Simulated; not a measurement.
# ZrS$_{2}$: Ti on a Zr site

The calculation used DFT PBE, scalar-relativistic, plane waves, PAW. (420 eV cutoff, 2×2×2 k-mesh, shifted by half a step, Gaussian smearing of 0.01 eV, collinear spin)

Host crystal, relaxed:

```yaml
crystal:
  lattice:
    - [3.68521, 0.00000, 0.00000]
    - [-1.84260, 3.19148, 0.00000]
    - [0.00000, 0.00000, 6.75791]
  atoms:
    - { symbol: Zr, position: [0.00000, 0.00000, 0.00000] }
    - { symbol: S, position: [0.66667, 0.33333, 0.78568] }
    - { symbol: S, position: [0.33333, 0.66667, 0.21432] }
```

Supercell of 48 atoms, rows in host cell vectors: -3 -2 1; 1 -2 -1; 3 2 1. Atoms relax at the host's cell, keeping the symmetry that the supercell leaves at the site. The cell is small, so energies carry finite-size errors of tenths of an eV. The host's Kohn–Sham gap is 1.14 eV. Atoms are taken from and returned to the elements' standard states. Charged cells are corrected for image charges with the computed static dielectric tensor (mean 36.6) and aligned with the host's potential at far atoms (alignment terms reach 0.11 eV). No band-filling term is added, and the Fermi level counts from the host's valence band top.

Starting moments were lost in some runs.

Defect: Ti on a Zr site set at (0.000, 0.000, 0.000) of the host cell. Before relaxation its nearest neighbours are 6 S at 2.57 Å.

```json
{"charge": "+1", "E_f at the valence band top (eV)": "1.06", "over the neutral state (eV)": "0.07", "moment (μB)": "0.00", "largest move (Å)": "0.11", "atoms near the site": "6 S at 2.47 Å"}
{"charge": "0", "E_f at the valence band top (eV)": "1.00", "over the neutral state (eV)": "0.00", "moment (μB)": "0.00", "largest move (Å)": "0.11", "atoms near the site": "6 S at 2.47 Å"}
{"charge": "-1", "E_f at the valence band top (eV)": "2.22", "over the neutral state (eV)": "1.22", "moment (μB)": "0.50", "largest move (Å)": "0.10", "atoms near the site": "6 S at 2.48 Å"}
```

Among the charges computed the stable one is 0 at the valence band top and stays so across the gap. In charge +1, -1 the extra carrier would gain by moving to a band edge of the host, so it isn't bound in the gap. In charge +1, -1 the cell has partly filled bands: a level of the defect may be part filled, the carrier may sit in the host's bands, or levels may cross between the k points, so transitions that involve it are doubtful. Fractional moments come from partly filled bands of the small cell.

Run times: 7 of the runs behind this (inputs of 2 to 48 atoms) needed 5.6 s to 6.8 min of wall time each (median 25 s), on 1 to 10 threads of Intel Xeon Platinum 8259CL (Skylake/Cascade Lake) or Intel Xeon Platinum 8488C (Sapphire Rapids), where recorded. Among them: PBE single point, 13 s on 4 threads; PBE relaxation (3 runs), 2.9 to 6.8 min each on 4 threads. Launch command of the longest: `dft run input.yaml --threads 4 --pin off --max-ram 8192MiB --backend cpu --events-out ev --progress --plain --runs-dir out`. Each time covers all that its run computed. Some machines were shared with other jobs. The program was a development build.
